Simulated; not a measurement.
# SnS: a sweep of LAPW's plane-wave cutoff

One table from this session's results is given with a row withheld; the runs are named, their logs left out.

Method: DFT, PBE, all-electron LAPW, scalar-relativistic.

1 further run of the same task is left out (it didn't finish).

## Starting point

Symmetry: Fm-3m, No. 225, cubic system. The conventional cell has a = 5.800 Å, b = 5.800 Å, c = 5.800 Å, α = 90.00°, β = 90.00°, γ = 90.00°. Sn (site symmetry m-3m) is surrounded by 6 S at 2.90 Å. S (site symmetry m-3m) has 6 Sn at 2.90 Å as nearest neighbours.

Structure file:

```cif
data_structure
_symmetry_space_group_name_H-M 'P 1'
_symmetry_Int_Tables_number 1
_cell_length_a 4.1012
_cell_length_b 4.1012
_cell_length_c 4.1012
_cell_angle_alpha 60.000
_cell_angle_beta 60.000
_cell_angle_gamma 60.000
_cell_volume 48.78
loop_
_atom_site_label
_atom_site_type_symbol
_atom_site_fract_x
_atom_site_fract_y
_atom_site_fract_z
_atom_site_occupancy
Sn1 Sn 0.50000 0.50000 0.50000 1
S1 S 0.00000 0.00000 0.00000 1
```

The geometry is a database entry used as it stands. It may stem from high pressure or temperature, or be incomplete, so it serves as a test cell.

Atoms are numbered in the order of the input: Sn1, S2.

Set-up of the first run:

File input.yaml:

```yaml
crystal:
  lattice:
    - [0.0, 2.9, 2.9]
    - [2.9, 0.0, 2.9]
    - [2.9, 2.9, 0.0]
  atoms:
    - { symbol: Sn, position: [0.5, 0.5, 0.5] }
    - { symbol: S, position: [0.0, 0.0, 0.0] }
kpoints:
  mp_grid: { grid: [9, 9, 9] }
scf:
  occupations: { method: fermi_dirac, width: 0.03 }
hamiltonian:
  xc: pbe
  pseudopotentials: { kind: all_electron, lapw: { basis_error: 0.0005 } }
output:
  forces: true
  stress: true
  eigenvalues: true
basis:
  ecutwfc: 90
```

Command:

```console
dft run input.yaml --threads 1 --pin off --max-ram 2048MiB --backend cpu --events-out ev --progress --plain --runs-dir out
```

Among the steps run: With plane-wave cutoff typed as 90 eV; With plane-wave cutoff typed as 150 eV; With plane-wave cutoff typed as 220 eV; With plane-wave cutoff typed as 260 eV.

One of the session's tables, all rows but one given; the rest of the session is left out.

```
cutoff (eV)  pressure (GPa)
         90            1.64
        150               ?
        220            1.42
        260            1.42
```

Q: Estimate the row for cutoff (eV) = 150 from the others.

Worked estimate for «pressure (GPa)». A straight line through the neighbours (90, 1.64) and (220, 1.42) gives 1.64 + (1.42 − 1.64) × (150 − 90) / (220 − 90) = 1.54; a parabola fitted to 3 rows on both sides gives 1.50.

The run gave: pressure (GPa): 1.43. In «pressure (GPa)» the line misses by +0.11 and the parabola by +0.07. The values bend between the rows more than so simple an estimate can follow.

Energies are those extrapolated to zero smearing.

Time and hardware: 4 timed runs behind this (inputs of 2 atoms) took 4.8 to 11 s of wall time each, on one thread of Arm Neoverse V1. The hosts were shared, so the times are rough. The program was a development build.
